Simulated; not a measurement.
# SrC2: the effect of functional

Crystal: SrC2.

```
Sr C
1.0
    -2.01516    2.01516    3.31394
     2.01516   -2.01516    3.31394
     2.01516    2.01516   -3.31394
Sr C
1 2
Direct
  0.00000 0.00000 0.00000
  0.58800 0.58800 0.00000
  0.41200 0.41200 0.00000
```

The cell isn't the ideal one: volume scaled by 0.94.

Alike in all runs:

```yaml
Program: an electronic-structure code
Task: single point
Potentials_or_basis: built-in PAW
k_mesh: 9 × 9 × 9
Occupations: fermi-dirac, width 0.05 eV
Spin: no spin polarisation
```

Problem. One run gave: gap on the mesh 1.75 eV; pressure 11.4 GPa; largest force 9.32 eV/Å. Which functional did it use?
A. r2SCAN
B. LDA
C. PBEsol

Solution. C.

| functional | cutoff | gap on the mesh (eV) | pressure (GPa) | largest force (eV/Å) |
| --- | --- | --- | --- | --- |
| LDA | 420 eV (not typed: the program's choice for these potentials) | 1.72 | 8.6 | 8.67 |
| PBEsol | 420 eV (not typed: the program's choice for these potentials) | 1.75 | 11.4 | 9.32 |
| r2SCAN | 500 eV (not typed: the program's choice for these potentials) | 2.22 | 12.7 | 8.63 |

Caveats: odd divisions of the mesh miss points on the zone boundary, where band edges often lie, so the gap on the mesh can be too wide; the PAW data sets come from PBE, with cores solved anew for the run's functional, which leaves a small shift of forces and pressure; forces of over 1 eV/Å show positions far from the minimum, so gaps and moduli don't describe the material at rest.

A k mesh can miss the band edges.

Runs at the PBE level aren't shown here.

Wall times with 3 atoms in the input: LDA single point, 2.4 s; PBEsol single point, 2.4 s; r2SCAN single point, 4.9 s. They ran on 2 threads of Arm Neoverse V1. Launch command: `dft run input.yaml --threads 2 --pin off --max-ram 5632MiB --backend cpu --events-out ev --progress --plain --runs-dir out`. This isn't a like-for-like benchmark. The hosts were shared, and the program was a development build.
